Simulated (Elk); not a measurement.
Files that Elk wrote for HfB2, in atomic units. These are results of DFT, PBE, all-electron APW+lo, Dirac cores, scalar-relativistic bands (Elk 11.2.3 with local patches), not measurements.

```xyz
3
Lattice="3.1327 0.0000 0.0000 -1.5663 2.7130 0.0000 0.0000 0.0000 3.4792" Properties=species:S:1:pos:R:3 pbc="T T T"
Hf    0.0000    0.0000    0.0000
B     0.0000    1.8087    1.7396
B     1.5663    0.9043    1.7396
```

The cell is the one relaxed in the Materials Project (mp-1994), not relaxed further here; entries there can be hypothetical.

Sampling and basis: a Γ-centred 11×11×8 k mesh, Fermi–Dirac smearing of 0.0816 eV, R·Kmax = 8 on the mean sphere radius, lmax = 10, no spin polarisation; no run of a second program bears this one out, and levels, gaps and moments can depend on Elk's basis and start.

EFG.OUT

```
(electric field gradient tensor is in Cartesian coordinates)
Species :    1 (Hf), atom :    1
 EFG tensor :
  0.4668028963      0.2281169408E-12  0.2665969147E-16
  0.2281169408E-12  0.4668028963      0.1869466970E-16
  0.2665969147E-16  0.1869466970E-16 -0.9336057926    
 trace :   0.5773159728E-14
 eigenvalues :
 -0.9336057926      0.4668028963      0.4668028963    
Species :    2 (B), atom :    1
 EFG tensor :
  0.4515611841E-02 -0.8794615512E-12  0.5753275316E-16
 -0.8794615512E-12  0.4515611840E-02  0.1487264141E-15
  0.5753275316E-16  0.1487264141E-15 -0.9031223681E-02
 trace :   0.7632783294E-16
 eigenvalues :
 -0.9031223681E-02  0.4515611840E-02  0.4515611841E-02
Species :    2 (B), atom :    2
 EFG tensor :
  0.4515611841E-02 -0.8795153660E-12  0.1325130209E-15
 -0.8795153660E-12  0.4515611840E-02  0.4829677913E-16
  0.1325130209E-15  0.4829677913E-16 -0.9031223681E-02
 trace :  -0.5204170428E-17
 eigenvalues :
 -0.9031223681E-02  0.4515611840E-02  0.4515611841E-02
```

LINENGY.OUT

```
Species : 1 (Hf), atom : 1
 APW functions :
  l = 0, energy derivative = 0 :   0.1500000000    
  l = 1, energy derivative = 0 :   0.1500000000    
  l = 2, energy derivative = 0 :   0.1500000000    
  l = 3, energy derivative = 0 :   0.1500000000    
  l = 4, energy derivative = 0 :   0.1500000000    
  l = 5, energy derivative = 0 :   0.1500000000    
  l = 6, energy derivative = 0 :   0.1500000000    
  l = 7, energy derivative = 0 :   0.1500000000    
  l = 8, energy derivative = 0 :   0.1500000000    
  l = 9, energy derivative = 0 :   0.1500000000    
  l = 10, energy derivative = 0 :   0.1500000000    
 local-orbital functions :
  l.o. = 1, l = 0, energy derivative = 0 :   0.1500000000    
  l.o. = 1, l = 0, energy derivative = 1 :   0.1500000000    
  l.o. = 2, l = 1, energy derivative = 0 :   0.1500000000    
  l.o. = 2, l = 1, energy derivative = 1 :   0.1500000000    
  l.o. = 3, l = 2, energy derivative = 0 :   0.1500000000    
  l.o. = 3, l = 2, energy derivative = 1 :   0.1500000000    
  l.o. = 4, l = 3, energy derivative = 0 :   0.1500000000    
  l.o. = 4, l = 3, energy derivative = 1 :   0.1500000000    
  l.o. = 5, l = 3, energy derivative = 0 :   0.1500000000    
  l.o. = 5, l = 3, energy derivative = 0 :   0.7130041008E-01
  l.o. = 6, l = 0, energy derivative = 0 :   0.1500000000    
  l.o. = 6, l = 0, energy derivative = 0 :   -1.767668133    
  l.o. = 7, l = 1, energy derivative = 0 :   0.1500000000    
  l.o. = 7, l = 1, energy derivative = 0 :  -0.6035925723    
  l.o. = 8, l = 3, energy derivative = 0 :   0.1500000000    
  l.o. = 8, l = 3, energy derivative = 1 :   0.1500000000    
  l.o. = 8, l = 3, energy derivative = 2 :   0.1500000000    
Species : 2 (B), atom : 1
 APW functions :
  l = 0, energy derivative = 0 :   0.1500000000    
  l = 1, energy derivative = 0 :   0.1500000000    
  l = 2, energy derivative = 0 :   0.1500000000    
  l = 3, energy derivative = 0 :   0.1500000000    
  l = 4, energy derivative = 0 :   0.1500000000    
  l = 5, energy derivative = 0 :   0.1500000000    
  l = 6, energy derivative = 0 :   0.1500000000    
  l = 7, energy derivative = 0 :   0.1500000000    
  l = 8, energy derivative = 0 :   0.1500000000    
  l = 9, energy derivative = 0 :   0.1500000000    
  l = 10, energy derivative = 0 :   0.1500000000    
 local-orbital functions :
  l.o. = 1, l = 0, energy derivative = 0 :   0.1500000000    
  l.o. = 1, l = 0, energy derivative = 1 :   0.1500000000    
  l.o. = 2, l = 1, energy derivative = 0 :   0.1500000000    
  l.o. = 2, l = 1, energy derivative = 1 :   0.1500000000    
  l.o. = 3, l = 1, energy derivative = 0 :   0.1500000000    
  l.o. = 3, l = 1, energy derivative = 1 :   0.1500000000    
  l.o. = 3, l = 1, energy derivative = 2 :   0.1500000000    
Species : 2 (B), atom : 2
 APW functions :
  l = 0, energy derivative = 0 :   0.1500000000    
  l = 1, energy derivative = 0 :   0.1500000000    
  l = 2, energy derivative = 0 :   0.1500000000    
  l = 3, energy derivative = 0 :   0.1500000000    
  l = 4, energy derivative = 0 :   0.1500000000    
  l = 5, energy derivative = 0 :   0.1500000000    
  l = 6, energy derivative = 0 :   0.1500000000    
  l = 7, energy derivative = 0 :   0.1500000000    
  l = 8, energy derivative = 0 :   0.1500000000    
  l = 9, energy derivative = 0 :   0.1500000000    
  l = 10, energy derivative = 0 :   0.1500000000    
 local-orbital functions :
  l.o. = 1, l = 0, energy derivative = 0 :   0.1500000000    
  l.o. = 1, l = 0, energy derivative = 1 :   0.1500000000    
  l.o. = 2, l = 1, energy derivative = 0 :   0.1500000000    
  l.o. = 2, l = 1, energy derivative = 1 :   0.1500000000    
  l.o. = 3, l = 1, energy derivative = 0 :   0.1500000000    
  l.o. = 3, l = 1, energy derivative = 1 :   0.1500000000    
  l.o. = 3, l = 1, energy derivative = 2 :   0.1500000000
```

EVALCORE.OUT

```
Species :    1 (Hf), atom :    1
 n =  1, l =  0, k =  1 :   -2395.446474    
 n =  2, l =  0, k =  1 :   -408.8376482    
 n =  2, l =  1, k =  1 :   -390.4028832    
 n =  2, l =  1, k =  2 :   -346.5981556    
 n =  3, l =  0, k =  1 :   -92.62471717    
 n =  3, l =  1, k =  1 :   -84.46059193    
 n =  3, l =  1, k =  2 :   -75.07247610    
 n =  3, l =  2, k =  2 :   -61.27137267    
 n =  3, l =  2, k =  3 :   -59.22408070    
 n =  4, l =  0, k =  1 :   -18.11277229    
 n =  4, l =  1, k =  1 :   -14.76887548    
 n =  4, l =  1, k =  2 :   -12.62039015    
 n =  4, l =  2, k =  2 :   -7.129351172    
 n =  4, l =  2, k =  3 :   -6.735872833    
Species :    2 (B), atom :    1
 n =  1, l =  0, k =  1 :   -5.875671720    
Species :    2 (B), atom :    2
 n =  1, l =  0, k =  1 :   -5.875671720
```

(1) Convert the first atom's largest eigenvalue in EFG.OUT to Vzz in SI units.

(2) The reference level, the Fermi level, lies at 0.49801 Ha. How far below it, in eV, is the 4d5/2 level of the first atom?

Answers

(1) Elk prints second derivatives of an electron's potential energy, so Vzz = −(-0.9336) × 9.7174×10²¹ V/m² = 9.07×10²¹ V/m².

(2) 196.84 eV.

The Elk run behind this (3 atoms in its input) needed 3 min of wall time on one thread (processor not recorded).
